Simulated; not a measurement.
Crystal: GdSi2Ru2.

```
CELL_PARAMETERS angstrom
-2.08809 2.08809 4.80359
2.08809 -2.08809 4.80359
2.08809 2.08809 -4.80359
ATOMIC_POSITIONS crystal
Gd 0.00000 0.00000 0.00000
Ru 0.75000 0.25000 0.50000
Ru 0.25000 0.75000 0.50000
Si 0.63350 0.63350 0.00000
Si 0.36650 0.36650 0.00000
```

The cell is a database's computed one.

Base run:

```yaml
Program: an electronic-structure code
Functional: PBEsol
Potentials_or_basis: built-in PAW
Cutoff: "420 eV (not typed: the program's choice for these potentials)"
k_mesh: 9 × 9 × 9
Occupations: fermi-dirac, width 0.05 eV
Spin: collinear spin, ferromagnetic start
Starting_moments: "[7.0, 1.0, 1.0, 0.0, 0.0] μB"
```

Its results: band gap on the k mesh none (metal or under the smearing width); pressure -3.1 GPa; net moment 7.09 μB per cell; site moments Gd +6.99; Ru -0.01; Si -0.00 μB; largest force 0.034 eV/Å.

The run is repeated on the same cell with these changes: functional from PBEsol to r2SCAN; cutoff from 420 eV (not typed: the program's choice for these potentials) to 500 eV (not typed: the program's choice for these potentials). What comes out?

Band gap on the k mesh none (metal or under the smearing width); pressure -0.3 GPa; net moment 7.19 μB per cell; site moments Gd +7.10; Ru -0.02; Si -0.01 μB; largest force 0.062 eV/Å.

Caveats: spin-orbit coupling is left out, which moves the levels of the heavy elements; without U or exact exchange the f levels are misplaced, which can shift volumes; the PAW data sets come from PBE, with cores solved anew for the run's functional, which leaves a small shift of forces and pressure; the magnetic or orbital state may not be the lowest (some runs).

Of two timed runs behind this (inputs of 5 atoms), the shorter took 92 s of wall time and the longer 3.7 min, on one thread of Intel Xeon at 2.3 GHz. Of these: PBEsol single point, 92 s. Launch command: `dft run input.yaml --threads 1 --pin off --max-ram 3584MiB --backend cpu --events-out ev --progress --plain --runs-dir out`. The hosts were shared, and the program was a development build.
